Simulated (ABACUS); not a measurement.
The system is Ca2AsI.

```
CELL_PARAMETERS angstrom
2.19850 1.26930 7.43000
-2.19850 1.26930 7.43000
0.00000 -2.53861 7.43000
ATOMIC_POSITIONS crystal
I 0.00000 0.00000 0.00000
As 0.50000 0.50000 0.50000
Ca 0.76870 0.76870 0.76870
Ca 0.23130 0.23130 0.23130
```

* Program: ABACUS 3.10.1
* Task: single point
* Functional: PBE
* Potentials or basis: PseudoDojo NC SR 0.4.1 PBE standard
* Cutoff: 1143 eV
* Density cutoff: 4572 eV
* Basis: plane waves
* k mesh: 7 × 7 × 7
* Occupations: fermi-dirac, width 0.05 eV
* Spin: no spin polarisation

On this cell: pressure 0.3 GPa; largest force 0.009 eV/Å; band gap on the k mesh 1.60 eV, indirect (least direct gap 1.89 eV).

The same run follows on a disturbed copy (atoms moved at random, drawn with an rms of 0.05 Å):

```
I As Ca
1.0
     2.19850    1.26930    7.43000
    -2.19850    1.26930    7.43000
     0.00000   -2.53861    7.43000
I As Ca
1 1 2
Direct
  0.99914 0.99787 0.00489
  0.50544 0.49420 0.50036
  0.77943 0.76618 0.76245
  0.23657 0.21707 0.23866
```

Task: What does the disturbed cell give?

Result: The energy moves by +1.2 meV/atom; pressure 0.4 GPa; largest force 0.147 eV/Å; band gap on the k mesh 1.62 eV, indirect (least direct gap 1.90 eV).

Forces on the atoms (eV/Å):
```
I    0.021  0.013 -0.030
As   0.051 -0.007  0.023
Ca  -0.012 -0.100 -0.089
Ca  -0.061  0.094  0.096
```

Stress tensor (GPa, compression positive):
```
 0.41 -0.03 -0.07
-0.03  0.18  0.27
-0.07  0.27  0.67
```

Caveats: spin-orbit coupling is left out, which moves the levels of the heavy elements; an odd mesh through Γ misses points on the zone boundary, where band edges often lie.

Cost: of two timed runs behind this (PBE single point; inputs of 4 atoms), the shorter needed 4.7 min of wall time and the longer 18 min, on 4 MPI ranks of Intel Xeon Platinum 8375C (Ice Lake). Launch command: `OMP_NUM_THREADS=1 mpirun -np 4 abacus > log`. The hosts were shared with other jobs, which can slow a run.
